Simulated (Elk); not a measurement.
## Ti: Kohn–Sham core eigenvalues

```yaml
crystal:
  lattice:
    - [2.93573, 0.00000, 0.00000]
    - [-1.46787, 2.54242, 0.00000]
    - [0.00000, 0.00000, 4.64086]
  atoms:
    - { symbol: Ti, position: [0.33333, 0.66667, 0.25000] }
    - { symbol: Ti, position: [0.66667, 0.33333, 0.75000] }
```

Atom numbers follow the list: Ti1, Ti2.

Structure from Materials Project entry mp-46 (possibly hypothetical), not relaxed further.

Theory: DFT, PBE, all-electron APW+lo, Dirac cores, scalar-relativistic bands (Elk 11.2.3 with local patches).

Sampling and basis: a Γ-centred 13×13×7 k mesh, Fermi–Dirac smearing of 0.0816 eV, R·Kmax = 8 on the mean sphere radius, lmax = 10, no spin polarisation; no run of a second program bears this one out, and levels, gaps and moments can depend on Elk's basis and start.

Levels are Kohn–Sham eigenvalues in eV below the Fermi level. Cores are solved by the Dirac equation on point nuclei, without Breit or QED terms; the bands are scalar-relativistic. These are initial-state values: measured binding energies are usually larger (except deep s levels of the heaviest atoms), while splittings and shifts carry over better.

(1) List the core levels of Ti1.

(2) What are the spin–orbit splittings of the core shells of Ti1?

Shifts from these values (positive: deeper below the Fermi level) under changes of the run:

```tsv
change	Ti1 1s (eV)	Ti1 2p3/2 (eV)
volume scaled by 0.96	-0.13	-0.13
volume scaled by 0.98	-0.06	-0.06
volume scaled by 1.04	+0.12	+0.12
volume scaled by 1.02	+0.06	+0.06
```

Answers

(1) 1s 4862.2, 2s 531.03, 2p1/2 442.19, 2p3/2 436.42.

(2) 2p 5.8 eV.

Timing: 5 timed runs behind this (inputs of 2 atoms) took 18 to 63 s of wall time each (median 46 s), on one thread of Arm Neoverse N1 (where recorded). Some hosts were shared with other jobs, which can slow a run.
